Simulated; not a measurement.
**Compressing Al$_{2}$O$_{3}$: a fit and a missing row**

Al$_{2}$O$_{3}$, R3m, a = 3.035 Å, c = 17.505 Å. This isn't the usual stable structure of the compound. The program: PBE, PAW, 420 eV, Γ-centred 9×9×9 mesh on 5 atoms, Gaussian smearing 0.02 eV; no spin polarisation. Shape and atoms are relaxed at each volume; pressure is positive in compression.

| V (Å³/atom) | P (GPa) |
| --- | --- |
| 8.191 | ? |
| 8.471 | 23.86 |
| 8.750 | 14.67 |
| 9.029 | 6.78 |
| 9.308 | 0.02 |
| 9.588 | -5.79 |
| 9.867 | -10.74 |
| 10.239 | -15.95 |

Problem. Take V0 = 9.308 Å³/atom, count pressures from its P0 = 0.02 GPa, fit the third-order Birch–Murnaghan form to the other rows, and predict the missing pressure.

Solution. With the Eulerian strain f = ½[(V0/V)^(2/3) − 1] and y = (P − P0)/[3f(1 + 2f)^(5/2)], the form is the line y = B0 + 1.5 B0 (B0′ − 4) f. Rows (f, y): 0.03242, 209.5; 0.02104, 209.4; 0.01025, 209.0; -0.00978, 208.0; -0.01907, 207.3; -0.03079, 202.7. Means f = 0.0006783, y = 207.65; Σ(Δf)² = 0.003003, ΣΔfΔy = 0.2663; the slope is their ratio. y = 207.6 + 88.67 f GPa, so B0 = 207.6 GPa and B0′ = 4 + 2 × (88.67)/(3 × 207.6) = 4.28. At V = 8.191, f = 0.04448, y = 211.54 and P = 34.95 GPa. The run gave 34.59 GPa, so the fit is 0.36 GPa too high, a small miss on the scale of the series.

Wall times with 5 atoms in the input, where recorded: PBE fixed-volume relaxation (7 runs), 29 to 50 s each on one thread (processor not recorded); PBE cell relaxation, 4 min on one thread of Arm Neoverse N1. Each time covers all that its run computed. Some hosts were shared, and the program was a development build.
